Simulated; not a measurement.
# CuTe (Pmmn): a series of runs

The runs below take CuTe through band structure, elastic constants, with r2SCAN, PBEsol.

Everything below comes from runs of the program. Logs are shortened: lines on timing, memory, paths and dates and some standing lists are left out, and cuts for length are marked.

### 1 The crystal as given

The structure is orthorhombic, space group Pmmn (No. 59). Conventional cell: a = 3.155 Å, b = 4.092 Å, c = 6.956 Å, α = 90.00°, β = 90.00°, γ = 90.00°. Around Te (site symmetry mm2) lie 4 Cu at 2.60 to 2.76 Å. Around Cu (site symmetry mm2) lie 4 Te at 2.60 to 2.76 Å and 4 Cu at 2.67 Å.

### 2 Band structure, r2SCAN

The input, input.yaml:

```yaml
crystal:
  lattice:
    - [3.155, 0.0, 0.0]
    - [0.0, 4.092, 0.0]
    - [0.0, 0.0, 6.956]
  atoms:
    - { symbol: Te, position: [0.5, 0.5, 0.7787] }
    - { symbol: Te, position: [0.0, 0.0, 0.2213] }
    - { symbol: Cu, position: [0.5, 0.0, 0.5473] }
    - { symbol: Cu, position: [0.0, 0.5, 0.4527] }
hamiltonian:
  xc: r2scan
  pseudopotentials: { kind: paw }
kpoints:
  mp_grid: { grid: [8, 7, 4] }
  band_path:
    path:
      - [[0.0, 0.0, 0.0], [0.5, 0.0, 0.0], [0.5, 0.5, 0.0], [0.0, 0.5, 0.0], [0.0, 0.0, 0.0], [0.0, 0.0, 0.5], [0.5, 0.0, 0.5], [0.5, 0.5, 0.5], [0.0, 0.5, 0.5], [0.0, 0.0, 0.5]]
      - [[0.0, 0.5, 0.0], [0.0, 0.5, 0.5]]
      - [[0.5, 0.0, 0.5], [0.5, 0.0, 0.0]]
      - [[0.5, 0.5, 0.0], [0.5, 0.5, 0.5]]
    npoints: 14
scf:
  occupations: { method: fermi_dirac, width: 0.05 }
  n_extra_bands: 10
output:
  forces: true
  stress: true
  eigenvalues: true
  fatbands: false
  write_density: true
  write_potential: true
  elf: true
  volumetric_format: npy
```

Potentials or basis: built-in PAW.

Started as:

```console
$ dft run input.yaml --threads 2 --pin off --max-ram 5632MiB --backend cpu --events-out ev --progress --plain --runs-dir out
```

The log of the run:

```text
Warning: RAYON_NUM_THREADS=2 ignored (pool sized by the plan → 2); use --threads N
scf.n_extra_bands = 10 over 35 filled bands (N_el = 70.0): the run solves 45 bands
Engine: dft, x86_64-unknown-linux-gnu
Pseudopotentials: kind: paw
Pseudopotential: Te, paw, valence charge 16, recommended cutoff 500 eV (meta_gga), Te.paw
Pseudopotential: Cu, paw, valence charge 19, recommended cutoff 500 eV (meta_gga), Cu.paw
Functional definition: r2SCAN
  parameter k0 = 0.174
  parameter k1 = 0.065
  parameter a1 = 4.9479
  exchange = r2scan_x(k0 = k0, k1 = k1, a1 = a1)
  correlation = r2scan_c
Crystal: 4 atoms, lattice volume = 89.804 Å³
Basis set: ecut = 500 eV, 2297 PW (Γ), exchange–correlation on 96×120×216 points (64 copies of the dense FFT grid, shifted against one another)
Bands: 45, of which v1, the nominal top of the filled ones, is band 35 counted from 1 (34 counted from 0)
Symmetry: 8 space group operations
Space group: Pmmn (ITA 59), of the structure as read, at distance tolerance 4.5e-5 Å
k-points: 60 of 224
Non-local potential: Te, projectors of the file, l = 0: 2, l = 1: 2, l = 2: 2, l = 3: 2
Non-local potential: Cu, projectors of the file, l = 0: 3, l = 1: 2, l = 2: 3, l = 3: 1
PAW form: soft (Blöchl's): semilocal exchange-correlation on the pseudo side does not see the compensation charge
PAW frozen core: Te, regenerated for the run's functional (the file was generated under x = pbe(κ = 0.804, μ = 0.2195149727645171), c = pbe(β = 0.06672455060314922))
PAW frozen core: Cu, regenerated for the run's functional (the file was generated under x = pbe(κ = 0.804, μ = 0.2195149727645171), c = pbe(β = 0.06672455060314922))
PAW one-centre angular grid: Te, 590 points (default); XC on 160 Gauss nodes
PAW one-centre angular grid: Cu, 590 points (default); XC on 160 Gauss nodes
Initial density: superposition of atomic densities (neutral atoms: chi_scale 0, normalization atom), corrected by the library's trained network
Initial wavefunctions: pseudopotential atomic-orbital guess
Functional: x = r2scan, c = r2scan; τ floored in thin density (d = 2e-4 eV/Å³)
SCF iter   1: F=—  HF=-27252.476252 eV  |F-HF|=—  |Δ(HF+E_count)|=         —  Δρ=2.49e-2  dr2=3.29e-1  dr2_τ=3.59e-3  ethr=1.77e-3  ⟨swp⟩=6.9  Hψ=11382  notcnv=0  defer=70
preconditioner: auto → LDOS  [metal: Δε(μ)=0.042 eV  Ē_g=10.568 eV  σ=0.050 eV  W_gap=0.20  n_scr=24 (ndim 8)  ℏωp=22.8 eV  f_vac=0.069  D(μ)=1.30/eV (n_scr^D=4)  β→1.0]
SCF iter   2: F=—  HF=-27252.591617 eV  |F-HF|=—  |Δ(HF+E_count)|=   1.15e-1  Δρ=3.03e-2  dr2=4.91e-1  dr2_τ=3.21e-3  ethr=4.70e-4  ⟨swp⟩=3.0  Hψ=5892  notcnv=0  defer=241
SCF iter   3: F=—  HF=-27252.445720 eV  |F-HF|=—  |Δ(HF+E_count)|=   1.46e-1  Δρ=6.18e-3  dr2=3.03e-2  dr2_τ=1.10e-3  ethr=4.70e-4  ⟨swp⟩=2.2  Hψ=3640  notcnv=0  defer=241
SCF iter   4: F=—  HF=-27252.437722 eV  |F-HF|=—  |Δ(HF+E_count)|=   8.00e-3  Δρ=8.53e-4  dr2=7.98e-4  dr2_τ=2.31e-5  ethr=4.33e-5  ⟨swp⟩=2.0  Hψ=5183  notcnv=0  defer=235
SCF iter   5: F=—  HF=-27252.437798 eV  |F-HF|=—  |Δ(HF+E_count)|=   7.53e-5  Δρ=3.80e-4  dr2=3.00e-4  dr2_τ=4.59e-6  ethr=1.14e-6  ⟨swp⟩=2.0  Hψ=4087  notcnv=0  defer=235
SCF iter   6: F=—  HF=-27252.437730 eV  |F-HF|=—  |Δ(HF+E_count)|=   6.82e-5  Δρ=2.35e-4  dr2=4.76e-5  dr2_τ=4.03e-7  ethr=4.28e-7  ⟨swp⟩=2.0  Hψ=4063  notcnv=0  defer=235
SCF iter   7: F=—  HF=-27252.437725 eV  |F-HF|=—  |Δ(HF+E_count)|=   4.78e-6  Δρ=4.51e-5  dr2=1.17e-6  dr2_τ=2.57e-8  ethr=6.80e-8  ⟨swp⟩=2.6  Hψ=3815  notcnv=0  defer=235
SCF iter   8: F=-27252.437725 eV  HF=-27252.437725 eV  |F-HF|=1.90e-8  |Δ(HF+E_count)|=   5.95e-8  Δρ=4.92e-6  dr2=1.51e-8  dr2_τ=7.45e-10  ethr=1.43e-10  ⟨swp⟩=13.1  Hψ=21425  notcnv=0
SCF 1 converged in 8 iterations: F = -27252.437725 eV  dr2 = 1.51e-8
NSCF: frozen V_eff on 172 k-points
SCF converged after 8 iterations
Free energy (F): -27252.437725 eV
Harris-Foulkes:  -27252.437725 eV  (|F-HF|=1.90e-8)
Internal energy: -27252.426705 eV  (E = F + TS)
E sigma→0 (E₀):  -27252.432215 eV
Entropy (-TS):   -0.011020 eV (-2.755 meV/atom)
Fermi energy:    10.858341 eV
--- Per-component energies (eV) ---
  E_band       = -1465.705911
  E_kinetic    = 960.038743
  E_local      = -15257.924732  (includes V_loc(G=0)·N_el)
  E_nonlocal   = 182.782632
  E_hartree    = 7436.966849
  E_xc         = -395.942275
  E_vxc        = -469.464651  (∫ρ·V_xc dr)
  E_paw        = -12740.607111  (= ΣΔE_a)
  E_vpaw       = -1786.236444  (= ΣTr[D̂ρ^β])
  E_aug_tail   = 0.000213  (compensation charges beyond the density's cutoff)
  E_vtau       = 31.158316  (kinetic-family band-sum trace: ∫τ·v_τ [+ j·A + Jᵃ·Aᵃ] dr)
  E_ewald      = -7437.708518
  E_core_change = -0.032505  (= ΣΔE_core)
  E_smearing   = -0.011020  (= −TS)
  E_closure    = -0.000000  (closes the sum)
  Σ components = -27252.437725   (vs F -27252.437725, Δ=0.00e0)
--- Forces (eV/Å), atoms counted from 1 ---
  atom   1  Te    -0.00000000     0.00000000    -0.28139706
  atom   2  Te     0.00000000     0.00000000     0.28139706
  atom   3  Cu     0.00000000     0.00000000    -0.10813764
  atom   4  Cu    -0.00000000     0.00000000     0.10813764
  max |Σ_I F_I| component: 0.00e0 eV/Å
--- Stress (GPa, compression-positive) ---
       -0.395550       0.000000      -0.000000
        0.000000      -0.861030      -0.000000
       -0.000000      -0.000000       0.012642
  P = ⅓ Tr σ = -0.4146 GPa (-4.146 kbar)
--- Band table (eV; the first three rows and the last of 60) ---
  k-point 0: bands = ["-105.4082", "-105.4032", "-61.2949", "-61.2799", "-61.2783", "-61.2559", "-61.1937", "-61.1729", "-27.1722", "-27.1721", "-27.0932", "-27.0917", "-27.0738", "-27.0732", "-27.0004", "-26.9972", "-26.9913", "-26.9905", "-2.7072", "-1.6562", "4.1137", "6.6458", "6.6876", "7.5625", "7.5867", "7.7898", "7.8879", "7.9921", "8.3710", "8.5449", "8.6239", "9.0614", "9.9267", "11.1478", "12.8676", "12.8863", "13.6759", "14.3292", "14.8956", "16.2560", "18.5764", "19.1101", "19.9533", "20.3850", "22.5164"]
  k-point 1: bands = ["-105.4082", "-105.4032", "-61.2949", "-61.2799", "-61.2783", "-61.2559", "-61.1937", "-61.1729", "-27.1722", "-27.1721", "-27.0931", "-27.0917", "-27.0738", "-27.0732", "-27.0003", "-26.9973", "-26.9912", "-26.9906", "-2.5878", "-1.8456", "4.5214", "6.4003", "6.6236", "7.5867", "7.6315", "7.6761", "7.9884", "8.0614", "8.3709", "8.5442", "8.6967", "9.0614", "9.3343", "10.7982", "13.0079", "13.4761", "14.0088", "14.1159", "15.4891", "15.6797", "18.7664", "19.5484", "20.4828", "20.5969", "20.6913"]
  k-point 2: bands = ["-105.4082", "-105.4032", "-61.2949", "-61.2799", "-61.2783", "-61.2559", "-61.1937", "-61.1729", "-27.1722", "-27.1721", "-27.0931", "-27.0917", "-27.0737", "-27.0733", "-27.0002", "-26.9974", "-26.9911", "-26.9907", "-2.3337", "-2.1656", "5.2415", "5.8099", "6.5707", "7.5458", "7.5867", "7.7746", "7.9848", "8.2057", "8.3709", "8.5448", "8.8038", "8.8665", "9.0614", "10.4581", "13.2260", "13.7611", "13.8290", "14.3457", "15.6727", "16.1858", "18.9577", "19.0814", "19.3981", "19.9358", "21.0463"]
  k-point 59: bands = ["-105.4055", "-105.4055", "-61.2789", "-61.2789", "-61.2782", "-61.2782", "-61.1839", "-61.1839", "-27.1148", "-27.1148", "-27.0957", "-27.0957", "-27.0920", "-27.0920", "-26.9977", "-26.9977", "-26.9862", "-26.9862", "0.3335", "0.3335", "5.0959", "5.0959", "6.8639", "6.8639", "7.3556", "7.3556", "7.7968", "7.7968", "8.0628", "8.0628", "8.6328", "8.6328", "9.1049", "9.1049", "9.5035", "9.5035", "14.4908", "14.4908", "14.9996", "14.9996", "16.9798", "16.9798", "17.2328", "17.2328", "23.8848"]
```

Run time: 58 s. Hardware: 2 threads of Intel Xeon at 2.50GHz (Skylake/Cascade Lake), shared host; peak memory 0.87 GiB.

What came out:

| Property | Result |
| --- | --- |
| Free energy | -27252.4377 eV |
| Pressure | -0.4 GPa |
| Largest force | 0.281 eV/Å |
| Band gap on the k mesh | none (metal or under the smearing width) |

Forces on the atoms (eV/Å):
```
Te   0.000  0.000 -0.281
Te   0.000  0.000  0.281
Cu   0.000  0.000 -0.108
Cu   0.000  0.000  0.108
```

Levels at the corners of the path, in eV from the Fermi level:
| point | band 30 | band 31 | band 32 | band 33 | band 34 | band 35 | band 36 | band 37 | band 38 | band 39 |
| --- | --- | --- | --- | --- | --- | --- | --- | --- | --- | --- |
| Γ | -2.31 | -2.23 | -1.80 | -0.93 | 0.29 | 2.01 | 2.03 | 2.82 | 3.47 | 4.04 |
| X | -2.45 | -2.30 | -2.30 | -1.29 | -1.29 | 0.52 | 0.52 | 3.53 | 3.53 | 5.66 |
| S | -2.79 | -2.07 | -2.07 | -1.69 | -1.69 | -1.59 | -1.59 | 2.58 | 2.58 | 2.80 |
| Y | -2.74 | -2.28 | -2.28 | -2.11 | -2.11 | 3.18 | 3.18 | 4.57 | 4.57 | 6.75 |
| Γ | -2.31 | -2.23 | -1.80 | -0.93 | 0.29 | 2.01 | 2.03 | 2.82 | 3.47 | 4.04 |
| Z | -2.31 | -2.05 | -1.99 | -1.80 | -0.40 | 2.37 | 2.90 | 2.97 | 3.49 | 4.81 |
| U | -2.43 | -2.21 | -2.21 | -0.60 | -0.60 | 0.54 | 0.54 | 1.89 | 1.89 | 5.85 |
| R | -2.79 | -2.14 | -2.14 | -1.89 | -1.89 | -1.44 | -1.44 | 3.85 | 3.85 | 4.07 |
| T | -2.60 | -2.28 | -2.28 | -1.70 | -1.70 | 2.03 | 2.03 | 3.19 | 3.19 | 8.84 |
| Z | -2.31 | -2.05 | -1.99 | -1.80 | -0.40 | 2.37 | 2.90 | 2.97 | 3.49 | 4.81 |
| Y | -2.74 | -2.28 | -2.28 | -2.11 | -2.11 | 3.18 | 3.18 | 4.57 | 4.57 | 6.75 |
| T | -2.60 | -2.28 | -2.28 | -1.70 | -1.70 | 2.03 | 2.03 | 3.19 | 3.19 | 8.84 |
| U | -2.43 | -2.21 | -2.21 | -0.60 | -0.60 | 0.54 | 0.54 | 1.89 | 1.89 | 5.85 |
| X | -2.45 | -2.30 | -2.30 | -1.29 | -1.29 | 0.52 | 0.52 | 3.53 | 3.53 | 5.66 |
| S | -2.79 | -2.07 | -2.07 | -1.69 | -1.69 | -1.59 | -1.59 | 2.58 | 2.58 | 2.80 |
| R | -2.79 | -2.14 | -2.14 | -1.89 | -1.89 | -1.44 | -1.44 | 3.85 | 3.85 | 4.07 |

Caveat: spin-orbit coupling is left out, which moves the levels of the heavy elements; the PAW data sets come from PBE, with cores solved anew for the run's functional, which leaves a small shift of forces and pressure.

(Continued in part 2 of 2.)
